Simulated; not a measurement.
Runs of the program on NaFeO2. Symmetry: R-3m, No. 166, trigonal system. The conventional cell has a = 3.018 Å, b = 3.018 Å, c = 16.011 Å, α = 90.00°, β = 90.00°, γ = 120.00°. Fe (site symmetry -3m) has 6 O at 2.06 Å as nearest neighbours. Around Na (site symmetry -3m) lie 6 O at 2.35 Å. O (site symmetry 3m) has 3 Fe at 2.06 Å and 3 Na at 2.35 Å as nearest neighbours. The cell is a database's computed one.

```tsv
level	U	gap on the mesh (eV)	pressure (GPa)	moment (μB)	largest force (eV/Å)
PBEsol+U	Fe d U = 8 eV	2.69	3.0	5.00	0.01
PBEsol+U	Fe d U = 2 eV	0.56	0.9	5.00	0.03
PBEsol	-	none	-0.7	(a)	0.10
PBEsol+U	Fe d U = 4 eV	1.31	1.6	5.00	0.03
PBEsol+U	Fe d U = 6 eV	(b)	2.3	5.00	0.02
```

Alike in all rows: task density of states; potentials or basis all-electron LAPW, scalar-relativistic; spin collinear, ferromagnetic start; cell as given; k mesh 10 × 10 × 10; cutoff (eV) 357; smearing fermi-dirac 0.05 eV; basis error allowed 0.002 eV/atom.

Question: Fill in the values left out.

Answer: (a) 4.79; (b) 2.03.

Caveats: a cell with one magnetic atom can't hold antiferromagnetic order, which such compounds often take; the density of states is complete only up to the lowest level of the last band computed; the magnetic state may not be the lowest (some runs); U is the effective U less J, on atomic orbitals that reach past the spheres (some runs); semilocal functionals often make such compounds metallic where correlation or magnetic order opens a gap, which also shifts bond lengths (some runs).

A k mesh can miss the band edges.

A gap of «none» marks a metal or a gap under the smearing width.

Cost: 5 timed runs behind this (inputs of 4 atoms) needed 98 s to 2.4 min of wall time each (median 2.1 min), on 4 threads of Intel Xeon at 2.5 GHz (Skylake/Cascade Lake). Launch command: `dft run input.yaml --threads 4 --pin off --max-ram 12288MiB --backend cpu --events-out ev --progress --plain --runs-dir out`. The hosts were shared, so the times are rough. The program was a development build.
